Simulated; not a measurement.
# MnO (Cm): further runs, part 2 of 2

The steps go on from the part before.

## (3) Relaxation of cell and atoms, PBE, collinear spin, ferromagnetic start, target pressure 10 GPa, at which the enthalpy is minimised

input.yaml

```yaml
crystal:
  lattice:
    - [2.9712935166, -1.7169813801, 0.0]
    - [2.9712935166, 1.7169813801, 0.0]
    - [-1.9846287531, 0.0, 2.8103092467]
  atoms:
    - { symbol: Mn, position: [0.500199, 0.500199, 0.500665], spin: 4.0 }
    - { symbol: O, position: [0.7498025, 0.7498025, 0.249336] }
hamiltonian:
  xc: pbe
  pseudopotentials: { kind: paw }
magnetization:
  spin_polarized: true
kpoints:
  mp_grid: { grid: [7, 7, 7] }
scf:
  occupations: { method: fermi_dirac, width: 0.05 }
output:
  forces: true
  stress: true
  eigenvalues: true
  write_density: true
  write_potential: true
  elf: true
  volumetric_format: npy
relax:
  f_tol: 0.01
  max_steps: 40
  cell: { stress_tol: 0.05, p_target: 10.0 }
```

Potentials or basis: built-in PAW.

Launch:

```
$ dft run input.yaml --threads 2 --pin off --max-ram 5632MiB --backend cpu --events-out ev --progress --plain --runs-dir out
```

Log:

```text
Warning: RAYON_NUM_THREADS=2 ignored (pool sized by the plan → 2); use --threads N
Engine: dft, aarch64-unknown-linux-gnu
Pseudopotentials: kind: paw
Pseudopotential: Mn, paw, valence charge 15, recommended cutoff 420 eV (normal), Mn.paw
Pseudopotential: O, paw, valence charge 6, recommended cutoff 420 eV (normal), O.paw
Functional definition: PBE
  parameter kappa = 0.804
  parameter beta = 0.06672455060314922
  exchange = pbe_x(kappa = kappa, mu = beta*pi^2/3)
  correlation = pbe_c(beta = beta)
Crystal: 2 atoms, lattice volume = 28.674 Å³
Basis set: ecut = 420 eV, 537 PW (Γ), exchange–correlation on 48×48×48 points (8 copies of the dense FFT grid, shifted against one another)
Bands: 17, of which v1, the nominal top of the filled ones, is band 11 counted from 1 (10 counted from 0)
Symmetry: 2 space group operations
Space group: Cm (ITA 8), of the structure as read, at distance tolerance 3.1e-5 Å
Magnetic group: BNS 8.32 (UNI 39), of the structure as read, at distance tolerance 3.1e-5 Å
k-points: 100 of 343 (time reversal used)
Non-local potential: Mn, projectors of the file, l = 0: 3, l = 1: 2, l = 2: 3, l = 3: 1
Non-local potential: O, projectors of the file, l = 0: 2, l = 1: 2, l = 2: 1
PAW form: soft (Blöchl's): semilocal exchange-correlation on the pseudo side does not see the compensation charge
PAW one-centre angular grid: Mn, 590 points (default); XC on 64 Gauss nodes
PAW one-centre angular grid: O, 110 points (default); XC on 64 Gauss nodes
[... 157 lines left out ...]
Fermi energy:    11.435313 eV
--- Per-component energies (eV) ---
  E_band       = -290.272473
  E_kinetic    = 475.201550
  E_local      = -2531.205060  (includes V_loc(G=0)·N_el)
  E_nonlocal   = 300.705890
  E_hartree    = 1022.113772
  E_xc         = -184.896277
  E_vxc        = -236.222965  (∫ρ·V_xc dr)
  E_paw        = -1464.188325  (= ΣΔE_a)
  E_vpaw       = -342.981885  (= ΣTr[D̂ρ^β])
  E_aug_tail   = 0.002457  (compensation charges beyond the density's cutoff)
  E_ewald      = -2083.824690
  E_smearing   = -0.010524  (= −TS)
  E_closure    = 0.000000  (closes the sum)
  Σ components = -4466.101207   (vs F -4466.101207, Δ=0.00e0)
--- Forces (eV/Å), atoms counted from 1 ---
  atom   1  Mn     0.00024782     0.00000000    -0.00342437
  atom   2  O     -0.00024781     0.00000000     0.00342437
  max |Σ_I F_I| component: 1.53e-8 eV/Å
--- Stress (GPa, compression-positive) ---
       10.002528       0.000000       0.010040
        0.000000       9.987172       0.000000
        0.010040       0.000000       9.981566
  P = ⅓ Tr σ = 9.9904 GPa (99.904 kbar)
--- Band table (eV; the first three rows and the last of 200) ---
  k-point 0 ↑: bands = ["-70.0866", "-38.8355", "-38.8355", "-38.8353", "-8.8574", "4.9379", "4.9469", "4.9489", "8.7864", "8.7893", "10.2485", "11.8855", "11.8868", "11.8932", "24.2784", "24.3120", "24.3140"]
  k-point 1 ↑: bands = ["-70.0858", "-38.8439", "-38.8368", "-38.8368", "-8.7563", "4.6361", "5.0231", "5.0255", "8.7554", "8.7579", "10.7419", "11.7689", "11.7703", "11.8274", "22.4194", "24.4392", "24.4450"]
  k-point 2 ↑: bands = ["-70.0842", "-38.8632", "-38.8397", "-38.8397", "-8.5277", "4.2385", "5.1758", "5.1789", "8.7847", "8.7859", "10.1364", "11.4256", "11.4268", "13.3229", "19.7219", "24.2667", "24.2798"]
  k-point 99 ↓: bands = ["-65.4868", "-34.3901", "-34.3505", "-34.3443", "-7.8696", "4.9924", "6.1630", "6.4112", "12.3322", "13.0028", "13.1074", "14.1607", "14.3681", "17.7698", "18.9226", "23.8207", "25.4273"]
--- Relaxed structure (7 steps of the walk, 7 accepted, 3 SCFs on fresh bases) ---
  F+E_penalty+E_count = -4466.10120678 eV   max|allowed force component| = 3.424e-3 eV/Å   (the final SCF, on the basis selected at the relaxed cell)
  cell:  # Å, volume = 24.8660 Å³
    - [2.8351497309711124, -1.6380503465648473, 0.0006803846909187167]
    - [2.8351497309711124, 1.6380503465648473, 0.0006803846909187522]
    - [-1.8930501320775501, 2.9177023068524265e-17, 2.6766981929834666]
  atoms:
    - { symbol: Mn, position: [0.5001362531234809, 0.5001362531234809, 0.5004483162873979] }
    - { symbol: O, position: [0.7498652468765192, 0.7498652468765192, 0.24955268371260209] }
```

rho_z.tsv:

```text
# z_ang	rho[e/angstrom^3]	rho_spin[e/angstrom^3]
# format = dft-planar-average/11
# lattice	2.835149731	-1.638050347	0.000680385
# lattice	2.835149731	1.638050347	0.000680385
# lattice	-1.893050132	0.000000000	2.676698193
# sites	2
# site	25	1.888548576	0.000000000	1.340229674
# site	8	3.779544765	0.000000000	0.668997611
0.000000	2.290313e-1	1.517081e-2
0.136603	3.103939e-1	1.956227e-2
0.273206	4.266097e-1	2.859478e-2
0.409808	5.697264e-1	4.226067e-2
0.546411	7.180480e-1	6.008800e-2
0.683014	8.535225e-1	8.248564e-2
0.819617	9.772890e-1	1.126652e-1
0.956220	1.111000e0	1.580225e-1
1.092823	1.284468e0	2.279476e-1
1.229425	1.511190e0	3.247728e-1
1.366028	1.761330e0	4.329383e-1
1.502631	1.954461e0	5.198535e-1
1.639234	1.992704e0	5.532066e-1
1.775837	1.824200e0	5.209224e-1
1.912440	1.484914e0	4.369423e-1
2.049042	1.077019e0	3.307541e-1
2.185645	7.063346e-1	2.308192e-1
2.322248	4.335696e-1	1.529597e-1
2.458851	2.659257e-1	9.916332e-2
2.595454	1.786658e-1	6.404804e-2
2.732057	1.416327e-1	4.147137e-2
2.868659	1.338602e-1	2.718470e-2
3.005262	1.460227e-1	1.877232e-2
3.141865	1.767029e-1	1.495363e-2
```

v_z.tsv:

```text
# z_ang	v_es[eV]	v_tot_up[eV]	v_tot_dn[eV]
# format = dft-planar-average/11
# xc	pbe
# density_cutoff_ev	1680
# datasets	Mn=:simpson_from_first_knot:soft	O=:simpson_from_first_knot:soft
# lattice	2.835149731	-1.638050347	0.000680385
# lattice	2.835149731	1.638050347	0.000680385
# lattice	-1.893050132	0.000000000	2.676698193
# sites	2
# site	25	1.888548576	0.000000000	1.340229674
# site	8	3.779544765	0.000000000	0.668997611
0.000000	1.196068e1	3.314551e0	3.465462e0
0.136603	1.073036e1	1.393858e0	1.715792e0
0.273206	9.075460e0	-1.031158e0	-5.148026e-1
0.409808	7.292609e0	-3.610087e0	-2.973590e0
0.546411	5.377396e0	-6.270246e0	-5.478039e0
0.683014	3.322424e0	-9.063817e0	-8.088704e0
0.819617	1.311210e0	-1.173562e1	-1.066213e1
0.956220	-4.028521e-1	-1.395888e1	-1.283457e1
1.092823	-1.592564e0	-1.552249e1	-1.440028e1
1.229425	-2.177656e0	-1.629133e1	-1.521064e1
1.366028	-2.161014e0	-1.625751e1	-1.517076e1
1.502631	-1.578962e0	-1.548911e1	-1.437960e1
1.639234	-7.288347e-1	-1.425463e1	-1.309331e1
1.775837	-2.808528e-2	-1.303750e1	-1.174530e1
1.912440	7.884693e-1	-1.162914e1	-1.020311e1
2.049042	2.039780e0	-9.660206e0	-8.083177e0
2.185645	3.666351e0	-7.252907e0	-5.513642e0
2.322248	5.582922e0	-4.523412e0	-2.706101e0
2.458851	7.569135e0	-1.682201e0	2.724710e-1
2.595454	9.369709e0	7.485746e-1	2.739677e0
2.732057	1.073989e1	2.443115e0	3.766243e0
2.868659	1.162423e1	3.663021e0	3.932732e0
3.005262	1.212258e1	4.389802e0	4.218007e0
3.141865	1.234374e1	4.329927e0	4.309057e0
```

Wall time 63 s (2 threads of Arm Neoverse V1, shared host); peak memory 0.46 GiB.

Results:

```yaml
Free_energy: -4466.1012 eV
Relaxed_volume: 12.43 Å³/atom
Relaxed_cell: a = 3.274 Å, b = 3.274 Å, c = 3.278 Å, α = 119.99°, β = 119.99°, γ = 60.04°
Space_group_after_relaxing_to_0.05_Å: F-43m (No. 216)
Energy_change_on_relaxing_the_enthalpy_is_what_falls: +39.9 meV/atom
Ionic_steps: 10
Pressure_after_relaxing: 10.0 GPa
Largest_force_after_relaxing: 0.003 eV/Å
Band_gap_on_the_k_mesh: none (metal or under the smearing width)
Net_moment: 4.68 μB per cell
Absolute_moment: 4.68 μB per cell
Site_moments: Mn +3.70; O +0.20 μB
```

Forces on the atoms (eV/Å):
```
Mn   0.000  0.000 -0.003
O    0.000  0.000  0.003
```

Step by step:
```tsv
step	energy change (eV)	largest force (eV/Å)	volume (Å³)
1	0.0000	0.0014	28.67
2	0.0060	0.0032	26.31
3	0.0443	0.0038	25.38
4	0.0675	0.0044	24.97
5	0.0654	0.0034	25.00
6	0.0715	0.0034	25.00
7	0.0785	0.0043	24.88
8	0.0789	0.0044	24.88
9	0.0797	0.0034	24.87
10	0.0798	0.0034	24.87
```

Final structure:
```
Mn O
1.0
     2.83515   -1.63805    0.00068
     2.83515    1.63805    0.00068
    -1.89305    0.00000    2.67670
Mn O
1 1
Direct
  0.50014 0.50014 0.50045
  0.74987 0.74987 0.24955
```

Levels at points of the mesh, in eV from the Fermi level:
Spin up:
```csv
k point,band 11,band 12,band 13,band 14,band 15,band 16
"(0.00, 0.00, 0.00)",-1.19,0.45,0.45,0.46,12.84,12.88
```
Spin down:
| k point | band 5 | band 6 | band 7 | band 8 | band 9 | band 10 | band 11 | band 12 |
| --- | --- | --- | --- | --- | --- | --- | --- | --- |
| (0.00, 0.00, 0.00) | -19.87 | -5.30 | -5.29 | -5.29 | 0.03 | 1.53 | 1.54 | 3.62 |

Caveat: the plane-wave basis is chosen anew once the cell has moved, so the energies of steps on either side of that aren't comparable; the pressure holds a Pulay correction of +0.5 GPa for the finite cutoff; a cell with one magnetic atom can't hold antiferromagnetic order, which such compounds often take; semilocal functionals often make such compounds metallic where correlation or magnetic order opens a gap, which also shifts bond lengths. With open d or f shells a metallic result of PBE can be an artefact of self-interaction; +U or a hybrid may open a gap.

## (4) Relaxation of cell and atoms, PBE, collinear spin, ferromagnetic start, target pressure 20 GPa, at which the enthalpy is minimised

input.yaml, as its differences from that of step 3:

```diff
@@ -21,6 +21,2 @@
   eigenvalues: true
-  write_density: true
-  write_potential: true
-  elf: true
-  volumetric_format: npy
 relax:
@@ -28,2 +24,2 @@
   max_steps: 40
-  cell: { stress_tol: 0.05, p_target: 10.0 }
+  cell: { stress_tol: 0.05, p_target: 20.0 }
```

Launch:

```
$ dft run input.yaml --threads 2 --pin off --max-ram 5632MiB --backend cpu --events-out ev --progress --plain --runs-dir out
```

Wall time 54 s (2 threads of Arm Neoverse V1, shared host); peak memory 0.46 GiB.

It converged, with:

| Property | Result |
| --- | --- |
| Free energy | -4465.8693 eV |
| Relaxed volume | 11.14 Å³/atom |
| Relaxed cell | a = 3.155 Å, b = 3.155 Å, c = 3.163 Å, α = 119.91°, β = 119.91°, γ = 59.99° |
| Space group after relaxing (to 0.05 Å) | F-43m (No. 216) |
| Energy change on relaxing (the enthalpy is what falls) | +155.9 meV/atom |
| Ionic steps | 9 |
| Pressure after relaxing | 20.0 GPa |
| Band gap on the k mesh | none (metal or under the smearing width) |
| Net moment | 4.01 μB per cell |
| Absolute moment | 4.01 μB per cell |
| Site moments | Mn +3.21; O +0.15 μB |

The path:
```tsv
step	energy change (eV)	largest force (eV/Å)	volume (Å³)
1	0.0000	0.0014	28.67
2	0.0845	0.0012	24.69
3	0.2525	0.0003	22.74
4	0.3062	0.0018	22.28
5	0.2920	0.0001	22.39
6	0.2944	0.0003	22.37
7	0.3019	0.0003	22.37
8	0.3115	0.0004	22.29
9	0.3118	0.0004	22.29
```

Final structure:
```
CELL_PARAMETERS angstrom
2.73237 -1.57726 0.00199
2.73237 1.57726 0.00199
-1.82316 0.00000 2.58469
ATOMIC_POSITIONS crystal
Mn 0.50045 0.50045 0.50133
O 0.74955 0.74955 0.24867
```

Levels at points of the mesh, in eV from the Fermi level:
Spin up:
```tsv
k point	band 11	band 12	band 13	band 14	band 15	band 16
(0.00, 0.00, 0.00)	-0.80	0.90	0.90	0.92	13.79	13.92
```
Spin down:
```tsv
k point	band 4	band 5	band 6	band 7	band 8	band 9	band 10	band 11	band 12	band 13
(0.00, 0.00, 0.00)	-46.17	-20.79	-6.16	-6.13	-6.13	-0.01	1.26	1.26	3.60	3.60
```

Caveat: the volume moved by over 15 %; the plane-wave basis is chosen anew once the cell has moved, so the energies of steps on either side of that aren't comparable; the pressure holds a Pulay correction of +0.6 GPa for the finite cutoff; a cell with one magnetic atom can't hold antiferromagnetic order, which such compounds often take; semilocal functionals often make such compounds metallic where correlation or magnetic order opens a gap, which also shifts bond lengths.

## (5) Overview

| cell | target pressure (GPa) | gap on the mesh (eV) | pressure (GPa) | moment (μB) |
| --- | --- | --- | --- | --- |
| relaxed to 5 GPa | 5 | none | 5.0 | 4.95 |
| relaxed to 10 GPa | 10 | none | 10.0 | 4.68 |
| relaxed to 20 GPa | 20 | none | 20.0 | 4.01 |

Alike in all rows: task relaxation of cell and atoms; level PBE; potentials or basis built-in PAW; spin collinear, ferromagnetic start; k mesh 7 × 7 × 7; cutoff (eV) 420; smearing fermi-dirac 0.05 eV.

Caveats: the plane-wave basis is chosen anew once the cell has moved, so the energies of steps on either side of that aren't comparable; a cell with one magnetic atom can't hold antiferromagnetic order, which such compounds often take; semilocal functionals often make such compounds metallic where correlation or magnetic order opens a gap, which also shifts bond lengths; the volume moved by over 15 % (some runs).

Absolute energies hang on the potentials; compare differences alone.
